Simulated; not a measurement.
# LiTiO2: one candidate structure, part 3 of 3

Where does LiTiO2 go from the start given, structure listed in a database for this formula (Fd-3m, No. 227)?

DFT PBE, scalar-relativistic, plane waves, PAW. Earlier steps stand in the parts before.

### 4 The relaxation

input.yaml

```yaml
crystal:
  lattice:
    - [0.0, 4.1790348564, 4.1790348564]
    - [4.1790348564, 0.0, 4.1790348564]
    - [4.1790348564, 4.1790348564, 0.0]
  atoms:
    - { symbol: Li, position: [0.125, 0.625, 0.625] }
    - { symbol: Li, position: [0.625, 0.625, 0.125] }
    - { symbol: Li, position: [0.625, 0.125, 0.625] }
    - { symbol: Li, position: [0.625, 0.625, 0.625] }
    - { symbol: Ti, position: [0.125, 0.125, 0.625] }
    - { symbol: Ti, position: [0.125, 0.625, 0.125] }
    - { symbol: Ti, position: [0.625, 0.125, 0.125] }
    - { symbol: Ti, position: [0.125, 0.125, 0.125] }
    - { symbol: O, position: [0.3711009394, 0.8866971818, 0.3711009394] }
    - { symbol: O, position: [0.8788990606, 0.8788990606, 0.8788990606] }
    - { symbol: O, position: [0.3711009394, 0.3711009394, 0.8866971818] }
    - { symbol: O, position: [0.8866971818, 0.3711009394, 0.3711009394] }
    - { symbol: O, position: [0.3711009394, 0.3711009394, 0.3711009394] }
    - { symbol: O, position: [0.3633028182, 0.8788990606, 0.8788990606] }
    - { symbol: O, position: [0.8788990606, 0.3633028182, 0.8788990606] }
    - { symbol: O, position: [0.8788990606, 0.8788990606, 0.3633028182] }
basis:
  ecutwfc: 420
kpoints:
  mp_grid: { grid: [8, 8, 8] }
hamiltonian:
  xc: pbe
scf:
  occupations: { method: gaussian, width: 0.1 }
output:
  forces: true
  stress: true
  eigenvalues: true
relax:
  adjacent_minimum: "off"
  f_tol: 0.01
  max_steps: 80
  cell: { stress_tol: 0.05 }
```

Launch:

```
> dft run input.yaml --threads 1 --pin off --max-ram 2560MiB --backend cpu --events-out ev --progress --plain --runs-dir out
```

The log of the run:

```text
Warning: RAYON_NUM_THREADS=1 ignored (pool sized by the plan → 1); use --threads N
Engine: dft, x86_64-unknown-linux-gnu
Pseudopotentials: kind: paw
Pseudopotential: Li, paw, valence charge 3, recommended cutoff 420 eV (normal), Li.paw
Pseudopotential: Ti, paw, valence charge 12, recommended cutoff 420 eV (normal), Ti.paw
Pseudopotential: O, paw, valence charge 6, recommended cutoff 420 eV (normal), O.paw
Functional definition: PBE
  parameter kappa = 0.804
  parameter beta = 0.06672455060314922
  exchange = pbe_x(kappa = kappa, mu = beta*pi^2/3)
  correlation = pbe_c(beta = beta)
Crystal: 16 atoms, lattice volume = 145.968 Å³
Basis set: ecut = 420 eV, 2837 PW (Γ), exchange–correlation on 80×80×80 points (8 copies of the dense FFT grid, shifted against one another)
Bands: 70, of which v1, the nominal top of the filled ones, is band 54 counted from 1 (53 counted from 0)
Symmetry: 48 space group operations
Space group: Fd-3m (ITA 227), of the structure as read, at distance tolerance 5.3e-5 Å
k-points: 29 of 512
Non-local potential: Li, projectors of the file, l = 0: 3, l = 1: 2, l = 2: 1
Non-local potential: Ti, projectors of the file, l = 0: 3, l = 1: 2, l = 2: 3, l = 3: 1
Non-local potential: O, projectors of the file, l = 0: 2, l = 1: 2, l = 2: 1
PAW form: soft (Blöchl's): semilocal exchange-correlation on the pseudo side does not see the compensation charge
PAW one-centre angular grid: Li, 110 points (default); XC on 64 Gauss nodes
PAW one-centre angular grid: Ti, 590 points (default); XC on 64 Gauss nodes
PAW one-centre angular grid: O, 110 points (default); XC on 64 Gauss nodes
Initial density: superposition of atomic densities (neutral atoms: chi_scale 0, normalization atom), corrected by the library's trained network
Initial wavefunctions: pseudopotential atomic-orbital guess
Functional: x = pbe(κ = 0.804, μ = 0.2195149727645171), c = pbe(β = 0.06672455060314922)
SCF iter   1: F=—  HF=-15378.840893 eV  |F-HF|=—  |Δ(HF+E_count)|=         —  Δρ=4.44e-3  dr2=2.38e-2  ethr=1.77e-3  ⟨swp⟩=5.8  Hψ=7930  notcnv=0  defer=4
preconditioner: auto → Kerker (q_TF=auto, 2.595 Å⁻¹)  [metal: Δε(μ)=0.045 eV  Ē_g=10.553 eV  σ=0.100 eV  W_gap=0.24  n_scr=50 (ndim 8)  ℏωp=25.3 eV  f_vac=0.000  D(μ)=6.97/eV (n_scr^D=58)]
SCF iter   2: F=—  HF=-15378.835799 eV  |F-HF|=—  |Δ(HF+E_count)|=   5.09e-3  Δρ=2.14e-3  dr2=7.79e-3  ethr=2.20e-5  ⟨swp⟩=1.0  Hψ=2349  notcnv=0  defer=7
SCF iter   3: F=—  HF=-15378.834522 eV  |F-HF|=—  |Δ(HF+E_count)|=   1.28e-3  Δρ=4.94e-4  dr2=6.55e-4  ethr=7.21e-6  ⟨swp⟩=2.0  Hψ=2643  notcnv=0  defer=7
SCF iter   4: F=—  HF=-15378.834399 eV  |F-HF|=—  |Δ(HF+E_count)|=   1.24e-4  Δρ=1.29e-4  dr2=3.08e-5  ethr=6.07e-7  ⟨swp⟩=2.0  Hψ=2612  notcnv=0  defer=7
SCF iter   5: F=—  HF=-15378.834612 eV  |F-HF|=—  |Δ(HF+E_count)|=   2.14e-4  Δρ=3.46e-5  dr2=1.72e-6  ethr=2.85e-8  ⟨swp⟩=2.4  Hψ=3235  notcnv=0  defer=7
SCF iter   6: F=—  HF=-15378.834613 eV  |F-HF|=—  |Δ(HF+E_count)|=   6.75e-7  Δρ=1.02e-5  dr2=1.71e-7  ethr=1.59e-9  ⟨swp⟩=2.0  Hψ=2714  notcnv=0  defer=7
SCF iter   7: F=-15378.834613 eV  HF=-15378.834613 eV  |F-HF|=6.31e-9  |Δ(HF+E_count)|=   4.06e-8  Δρ=3.11e-6  dr2=2.14e-8  ethr=9.26e-11  ⟨swp⟩=8.3  Hψ=7705  notcnv=0
SCF 1 converged in 7 iterations: F = -15378.834613 eV  dr2 = 2.14e-8
relax step   1: F+E_penalty+E_count = -15378.83461315 eV  Δ(F+E_penalty+E_count) = +0.000e0 eV  max|allowed force component| = 1.958e-2 eV/Å  Δτ_max = 0.0000 Å  P = +0.210 GPa  Ω = 145.968 Å³  (7 SCF iters, dr2 threshold 1.00e-7 eV, accepted)
Crystal: 16 atoms, lattice volume = 146.188 Å³
Initial density: handed on by an earlier stage of this run
Initial wavefunctions: those handed on with the density
iter 1 solved again at ethr=3.70e-8 eV; its pass at ethr=3.10e-3 eV (dr2=3.99e-5 eV) is discarded
SCF iter   1: F=—  HF=-15378.834113 eV  |F-HF|=—  |Δ(HF+E_count)|=         —  Δρ=2.55e-4  dr2=3.86e-5  ethr=3.70e-8  ⟨swp⟩=2.0  Hψ=8297  notcnv=0
preconditioner: auto → Kerker (q_TF=auto, 2.594 Å⁻¹)  [metal: Δε(μ)=0.005 eV  Ē_g=10.547 eV  σ=0.100 eV  W_gap=0.03  n_scr=50 (ndim 8)  ℏωp=25.3 eV  f_vac=0.000  D(μ)=7.17/eV (n_scr^D=58)]
SCF iter   2: F=—  HF=-15378.834331 eV  |F-HF|=—  |Δ(HF+E_count)|=   2.19e-4  Δρ=1.12e-4  dr2=8.71e-6  ethr=3.58e-8  ⟨swp⟩=2.0  Hψ=3600  notcnv=0
SCF iter   3: F=—  HF=-15378.834330 eV  |F-HF|=—  |Δ(HF+E_count)|=   1.46e-6  Δρ=2.28e-5  dr2=6.93e-7  ethr=8.06e-9  ⟨swp⟩=2.2  Hψ=3605  notcnv=0
iter 4 did not close the SCF: its close was put off for the readings that it lacked (scf_convergence_deferred on its scf_iter line)
SCF iter   4: F=-15378.834330 eV  HF=-15378.834330 eV  |F-HF|=1.53e-8  |Δ(HF+E_count)|=   6.36e-8  Δρ=6.57e-6  dr2=5.23e-8  ethr=6.41e-10  ⟨swp⟩=2.1  Hψ=2782  notcnv=0
iter 5 did not close the SCF: its close was put off for the readings that it lacked (scf_convergence_deferred on its scf_iter line)
SCF iter   5: F=-15378.834330 eV  HF=-15378.834330 eV  |F-HF|=1.09e-11  |Δ(HF+E_count)|=   3.83e-9  Δρ=2.37e-6  dr2=7.02e-9  ethr=4.84e-11  ⟨swp⟩=2.1  Hψ=2905  notcnv=0
SCF iter   6: F=-15378.834330 eV  HF=-15378.834330 eV  |F-HF|=8.91e-11  |Δ(HF+E_count)|=  8.09e-10  Δρ=5.19e-7  dr2=3.72e-10  ethr=6.50e-12  ⟨swp⟩=1.0  Hψ=5480  notcnv=0
SCF 2 converged in 6 iterations: F = -15378.834330 eV  dr2 = 3.72e-10
relax step   2: F+E_penalty+E_count = -15378.83432974 eV  Δ(F+E_penalty+E_count) = +2.834e-4 eV  max|allowed force component| = 7.881e-3 eV/Å  Δτ_max = 0.0020 Å  P = +0.103 GPa  Ω = 146.188 Å³  energy of the carried Pulay correction = -8.845e-4 eV  (6 SCF iters, dr2 threshold 1.10e-7 eV, accepted)
Crystal: 16 atoms, lattice volume = 146.366 Å³
iter 1 solved again at ethr=2.11e-8 eV; its pass at ethr=3.10e-3 eV (dr2=2.28e-5 eV) is discarded
SCF iter   1: F=—  HF=-15378.833525 eV  |F-HF|=—  |Δ(HF+E_count)|=         —  Δρ=1.88e-4  dr2=2.15e-5  ethr=2.11e-8  ⟨swp⟩=2.0  Hψ=8299  notcnv=0
preconditioner: auto → Kerker (q_TF=auto, 2.594 Å⁻¹)  [metal: Δε(μ)=0.005 eV  Ē_g=10.546 eV  σ=0.100 eV  W_gap=0.03  n_scr=50 (ndim 8)  ℏωp=25.3 eV  f_vac=0.000  D(μ)=7.18/eV (n_scr^D=58)]
SCF iter   2: F=—  HF=-15378.833757 eV  |F-HF|=—  |Δ(HF+E_count)|=   2.31e-4  Δρ=8.23e-5  dr2=4.84e-6  ethr=1.99e-8  ⟨swp⟩=2.9  Hψ=3661  notcnv=0
SCF iter   3: F=—  HF=-15378.833756 eV  |F-HF|=—  |Δ(HF+E_count)|=   8.25e-7  Δρ=1.72e-5  dr2=4.10e-7  ethr=4.49e-9  ⟨swp⟩=2.2  Hψ=3605  notcnv=0
SCF iter   4: F=—  HF=-15378.833756 eV  |F-HF|=—  |Δ(HF+E_count)|=   3.93e-8  Δρ=5.52e-6  dr2=3.97e-8  ethr=3.79e-10  ⟨swp⟩=2.0  Hψ=2762  notcnv=0
iter 5 did not close the SCF: its close was put off for the readings that it lacked (scf_convergence_deferred on its scf_iter line)
SCF iter   5: F=-15378.833756 eV  HF=-15378.833756 eV  |F-HF|=2.07e-10  |Δ(HF+E_count)|=   2.95e-9  Δρ=1.98e-6  dr2=4.69e-9  ethr=3.68e-11  ⟨swp⟩=2.1  Hψ=2791  notcnv=0
SCF iter   6: F=-15378.833756 eV  HF=-15378.833756 eV  |F-HF|=1.82e-12  |Δ(HF+E_count)|=  5.71e-10  Δρ=3.89e-7  dr2=2.21e-10  ethr=4.34e-12  ⟨swp⟩=2.0  Hψ=5617  notcnv=0
SCF 3 converged in 6 iterations: F = -15378.833756 eV  dr2 = 2.21e-10
relax step   3: F+E_penalty+E_count = -15378.83375573 eV  Δ(F+E_penalty+E_count) = +5.740e-4 eV  max|allowed force component| = 1.949e-4 eV/Å  Δτ_max = 0.0015 Å  P = +0.005 GPa  Ω = 146.366 Å³  energy of the carried Pulay correction = -1.599e-3 eV  (6 SCF iters, dr2 threshold 2.63e-8 eV, accepted)
Initial wavefunctions: pseudopotential atomic-orbital guess (no wavefunctions were taken with the density)
iter 1 solved again at ethr=3.59e-9 eV; its pass at ethr=3.10e-3 eV (dr2=3.88e-6 eV) is discarded
SCF iter   1: F=—  HF=-15378.835212 eV  |F-HF|=—  |Δ(HF+E_count)|=         —  Δρ=2.40e-5  dr2=1.29e-7  ethr=3.59e-9  ⟨swp⟩=3.2  Hψ=13827  notcnv=0
preconditioner: auto → Kerker (q_TF=auto, 2.594 Å⁻¹)  [metal: Δε(μ)=0.005 eV  Ē_g=10.547 eV  σ=0.100 eV  W_gap=0.03  n_scr=50 (ndim 8)  ℏωp=25.3 eV  f_vac=0.000  D(μ)=7.19/eV (n_scr^D=58)]
SCF iter   2: F=—  HF=-15378.835451 eV  |F-HF|=—  |Δ(HF+E_count)|=   2.39e-4  Δρ=1.37e-5  dr2=3.98e-8  ethr=1.19e-10  ⟨swp⟩=2.0  Hψ=3617  notcnv=0
SCF iter   3: F=—  HF=-15378.835452 eV  |F-HF|=—  |Δ(HF+E_count)|=   6.85e-8  Δρ=3.72e-6  dr2=1.11e-8  ethr=3.69e-11  ⟨swp⟩=2.0  Hψ=3488  notcnv=0
SCF iter   4: F=—  HF=-15378.835452 eV  |F-HF|=—  |Δ(HF+E_count)|=  2.82e-10  Δρ=1.41e-6  dr2=1.60e-9  ethr=1.03e-11  ⟨swp⟩=2.9  Hψ=3125  notcnv=0
iter 5 did not close the SCF: its close was put off for the readings that it lacked (scf_convergence_deferred on its scf_iter line)
SCF iter   5: F=-15378.835452 eV  HF=-15378.835452 eV  |F-HF|=2.00e-11  |Δ(HF+E_count)|=  1.06e-10  Δρ=1.96e-7  dr2=4.36e-11  ethr=1.48e-12  ⟨swp⟩=2.0  Hψ=2746  notcnv=0
SCF iter   6: F=-15378.835452 eV  HF=-15378.835452 eV  |F-HF|=1.82e-12  |Δ(HF+E_count)|=  7.28e-12  Δρ=9.13e-8  dr2=1.26e-11  ethr=1.00e-12  ⟨swp⟩=2.7  Hψ=5795  notcnv=0
SCF 4 converged in 6 iterations: F = -15378.835452 eV  dr2 = 1.26e-11
relax step   4: F+E_penalty+E_count = -15378.83545153 eV  Δ(F+E_penalty+E_count) = -1.696e-3 eV  max|allowed force component| = 2.277e-4 eV/Å  Δτ_max = 0.0000 Å  P = +0.025 GPa  Ω = 146.366 Å³  stress off target by 2.47e-2 GPa  SCF on the basis re-selected at this cell (its energy is not comparable with the rows above)  (6 SCF iters)
basis re-selected at this cell: Δ(F+E_penalty+E_count) = -1.696e-3 eV, ΔP = +0.020 GPa vs the last step (what re-selecting the basis moved, of the pressure what is left beyond the Pulay correction that the steps carried, after the strain that the cell walked since its last selection, with what the two solves' SCF thresholds leave and, on support functions, any second-order correction that the steps lacked; it is no measure of the basis error at this ecutwfc). This SCF's stress stands 2.47e-2 GPa from its target on what of the cell is left free (relax.cell.stress_tol is 5.00e-2 GPa) and its largest allowed force component is 2.28e-4 eV/Å (relax.f_tol is 1.00e-2 eV/Å): within both
SCF converged after 6 iterations
Free energy (F): -15378.835452 eV
Harris-Foulkes:  -15378.835452 eV  (|F-HF|=1.82e-12)
Internal energy: -15378.799496 eV  (E = F + TS)
E sigma→0 (E₀):  -15378.817474 eV
Entropy (-TS):   -0.035955 eV (-2.247 meV/atom)
Fermi energy:    11.886613 eV
--- Per-component energies (eV) ---
  E_band       = -977.540811
  E_kinetic    = 2594.373128
  E_local      = -6755.122332  (includes V_loc(G=0)·N_el)
  E_nonlocal   = 276.386268
  E_hartree    = 2616.193905
  E_xc         = -1033.685364
  E_vxc        = -1310.791479  (∫ρ·V_xc dr)
  E_paw        = -5536.297984  (= ΣΔE_a)
  E_vpaw       = -1014.794034  (= ΣTr[D̂ρ^β])
  E_aug_tail   = 0.019589  (compensation charges beyond the density's cutoff)
  E_ewald      = -7540.666705
  E_smearing   = -0.035955  (= −TS)
  E_closure    = 0.000000  (closes the sum)
  Σ components = -15378.835452   (vs F -15378.835452, Δ=0.00e0)
--- Forces (eV/Å), atoms counted from 1 ---
  atom   1  Li     0.00000000    -0.00000000    -0.00000000
  atom   2  Li     0.00000000    -0.00000000     0.00000000
  atom   3  Li     0.00000000    -0.00000000    -0.00000000
  atom   4  Li     0.00000000     0.00000000     0.00000000
  atom   5  Ti     0.00000000    -0.00000000    -0.00000000
  atom   6  Ti     0.00000000    -0.00000000     0.00000000
  atom   7  Ti     0.00000000     0.00000000     0.00000000
  atom   8  Ti     0.00000000     0.00000000     0.00000000
  atom   9  O     -0.00022771     0.00022771    -0.00022771
  atom  10  O     -0.00022771    -0.00022771    -0.00022771
  atom  11  O     -0.00022771    -0.00022771     0.00022771
  atom  12  O      0.00022771    -0.00022771    -0.00022771
  atom  13  O      0.00022771     0.00022771     0.00022771
  atom  14  O     -0.00022771     0.00022771     0.00022771
  atom  15  O      0.00022771    -0.00022771     0.00022771
  atom  16  O      0.00022771     0.00022771    -0.00022771
  max |Σ_I F_I| component: 1.69e-17 eV/Å
--- Stress (GPa, compression-positive) ---
        0.024674       0.000000       0.000000
        0.000000       0.024674       0.000000
        0.000000       0.000000       0.024674
  P = ⅓ Tr σ = 0.0247 GPa (0.247 kbar)
--- Band table (eV; the first three rows and the last of 29) ---
  k-point 0: bands = ["-46.3910", "-46.3123", "-46.3123", "-46.3123", "-34.3882", "-34.3662", "-34.3662", "-34.3662", "-23.2754", "-22.8750", "-22.8750", "-22.8750", "-22.6288", "-22.6288", "-22.5237", "-22.5237", "-22.5237", "-22.4413", "-22.4413", "-22.4413", "-8.8580", "-7.9532", "-7.9532", "-7.9532", "-7.5269", "-7.5269", "-7.5269", "-7.5185", "3.6648", "4.0294", "4.0294", "4.0294", "4.9312", "4.9312", "4.9382", "5.9019", "5.9019", "6.2357", "6.2357", "6.2357", "6.5696", "6.5696", "6.5696", "7.0732", "7.0732", "7.0732", "7.0934", "7.0934", "7.0934", "8.0748", "8.0748", "8.0748", "10.7979", "10.7979", "11.3331", "12.3343", "12.3343", "12.3343", "13.5632", "13.5632", "13.5632", "13.5799", "13.5799", "13.5799", "14.9370", "14.9370", "15.4030", "15.4093", "15.4093", "15.4093"]
  k-point 1: bands = ["-46.3888", "-46.3146", "-46.3123", "-46.3123", "-34.3876", "-34.3668", "-34.3662", "-34.3662", "-23.2600", "-22.8735", "-22.8672", "-22.8672", "-22.6271", "-22.6271", "-22.5426", "-22.5257", "-22.5257", "-22.4494", "-22.4494", "-22.4413", "-8.8177", "-7.9682", "-7.9422", "-7.9422", "-7.5714", "-7.5374", "-7.5374", "-7.5062", "3.7459", "4.0827", "4.0827", "4.1382", "4.9278", "4.9278", "4.9534", "5.8690", "5.8690", "6.1625", "6.1753", "6.1753", "6.4659", "6.5773", "6.5773", "7.0147", "7.0295", "7.0295", "7.1370", "7.1370", "7.1852", "7.8720", "8.0591", "8.0591", "10.9158", "10.9158", "11.4120", "12.3443", "12.3567", "12.3567", "13.4719", "13.4827", "13.4827", "13.5656", "13.5656", "13.5796", "14.8845", "14.8845", "15.3405", "15.3405", "15.3684", "15.4241"]
  k-point 2: bands = ["-46.3829", "-46.3206", "-46.3123", "-46.3123", "-34.3860", "-34.3685", "-34.3662", "-34.3662", "-23.2197", "-22.8683", "-22.8469", "-22.8469", "-22.6212", "-22.6212", "-22.5930", "-22.5342", "-22.5342", "-22.4684", "-22.4684", "-22.4412", "-8.7055", "-8.0006", "-7.9130", "-7.9130", "-7.7027", "-7.5657", "-7.5657", "-7.4714", "3.9646", "4.2202", "4.2202", "4.4510", "4.9403", "4.9403", "4.9975", "5.7455", "5.7455", "6.0244", "6.0932", "6.0932", "6.1772", "6.4696", "6.4696", "6.8766", "7.0171", "7.0171", "7.2435", "7.2435", "7.3633", "7.3687", "8.0164", "8.0164", "11.2000", "11.2000", "11.6029", "12.3612", "12.4182", "12.4182", "13.2498", "13.2498", "13.2537", "13.5585", "13.5585", "13.5786", "14.7905", "14.7905", "15.2110", "15.2110", "15.2515", "15.2698"]
  k-point 28: bands = ["-46.3518", "-46.3518", "-46.3124", "-46.3124", "-34.3774", "-34.3774", "-34.3663", "-34.3663", "-23.0126", "-23.0126", "-22.7515", "-22.7515", "-22.6662", "-22.6662", "-22.5962", "-22.5962", "-22.5213", "-22.5213", "-22.4929", "-22.4929", "-8.1630", "-8.1630", "-7.9363", "-7.9363", "-7.7443", "-7.7443", "-7.5987", "-7.5987", "4.8463", "4.8463", "4.8814", "4.8814", "5.0092", "5.0092", "5.3907", "5.3907", "5.4786", "5.4786", "5.9810", "5.9810", "6.1036", "6.1036", "6.3828", "6.3828", "6.8154", "6.8154", "6.9809", "6.9809", "7.2336", "7.2336", "7.4673", "7.4673", "12.0561", "12.0561", "12.0776", "12.0776", "12.5668", "12.5668", "12.9596", "12.9596", "13.2760", "13.2760", "13.4008", "13.4008", "14.5563", "14.5563", "14.9076", "14.9076", "15.0590", "15.0590"]
--- Relaxed structure (3 steps of the walk, 3 accepted, 1 SCFs on fresh bases) ---
  F+E_penalty+E_count = -15378.83545153 eV   max|allowed force component| = 2.277e-4 eV/Å   (the final SCF, on the basis selected at the relaxed cell)
  cell:  # Å, volume = 146.3658 Å³
    - [4.187758889536063e-34, 4.182826277844227, 4.182826277844227]
    - [4.182826277844227, 4.2196049647416605e-34, 4.182826277844227]
    - [4.182826277844227, 4.182826277844227, 8.56659423030571e-34]
  atoms:
    - { symbol: Li, position: [0.125, 0.625, 0.625] }
    - { symbol: Li, position: [0.625, 0.625, 0.125] }
    - { symbol: Li, position: [0.625, 0.125, 0.625] }
    - { symbol: Li, position: [0.625, 0.625, 0.625] }
    - { symbol: Ti, position: [0.125, 0.125, 0.625] }
    - { symbol: Ti, position: [0.125, 0.625, 0.125] }
    - { symbol: Ti, position: [0.625, 0.125, 0.125] }
    - { symbol: Ti, position: [0.125, 0.125, 0.125] }
    - { symbol: O, position: [0.370856225004411, 0.8874313249867667, 0.37085622500441096] }
    - { symbol: O, position: [0.8791437749955887, 0.8791437749955887, 0.8791437749955887] }
    - { symbol: O, position: [0.370856225004411, 0.370856225004411, 0.8874313249867667] }
    - { symbol: O, position: [0.8874313249867667, 0.370856225004411, 0.37085622500441096] }
    - { symbol: O, position: [0.370856225004411, 0.370856225004411, 0.370856225004411] }
    - { symbol: O, position: [0.36256867501323364, 0.8791437749955887, 0.8791437749955888] }
    - { symbol: O, position: [0.8791437749955887, 0.36256867501323364, 0.8791437749955888] }
    - { symbol: O, position: [0.8791437749955887, 0.8791437749955887, 0.36256867501323364] }
```

It took 60 s on 1 thread of Oxide Virtual Turin-like (Zen 5), shared host; peak memory 0.61 GiB.

Relaxation path:

| step | energy from step 1 (eV/cell) | largest force component (eV/Å) | pressure (GPa) | volume (Å³) |
| --- | --- | --- | --- | --- |
| 1 | 0.0000 | 0.0196 | 0.21 | 145.97 |
| 2 | 0.0003 | 0.0079 | 0.10 | 146.19 |
| 3 | 0.0009 | 0.0002 | 0.01 | 146.37 |
| 4 | -0.0008 | 0.0002 | 0.02 | 146.37 |

Step 1 is the start. Step 4 repeats the geometry before it on a plane-wave basis chosen anew for that cell, so its energy need not be comparable with the rows above.

|  | before | after | change |
| --- | --- | --- | --- |
| a (Å) | 5.910 | 5.915 | +0.1 % |
| b (Å) | 5.910 | 5.915 | +0.1 % |
| c (Å) | 5.910 | 5.915 | +0.1 % |
| volume (Å³/atom) | 9.12 | 9.15 | +0.3 % |
| shortest distance (Å) | 2.057 | 2.057 | 0.0 % |
| space group (0.01 Å) | Fd-3m | Fd-3m | same |

The run keeps the 48 symmetry operations of the start, so it could not have lowered the symmetry.

### 5 Results

This closing draws on all 3 parts. Changes of volume or cell count from the first structure of part 1.

Formation energies count from the elements, computed with the same settings in runs not shown here.

```
                          quantity                                                                      value
               cell (conventional)  a = 8.366 Å, b = 8.366 Å, c = 8.366 Å, α = 90.00°, β = 90.00°, γ = 90.00°
                       space group                                                            Fd-3m (No. 227)
                            volume                                                               9.15 Å³/atom
                   gap on the mesh                                                               none (metal)
formation energy from the elements                                                             -2.604 eV/atom
```

**Reading.** The space group stayed Fd-3m, and from the first guess the volume went from 8.93 to 9.15 Å³/atom. With -2.60 eV/atom it lies under the elements, which doesn't yet make it stable against other compounds of them. A spin-polarised run here lost its starting moments, which speaks against magnetism, though one start doesn't rule it out.
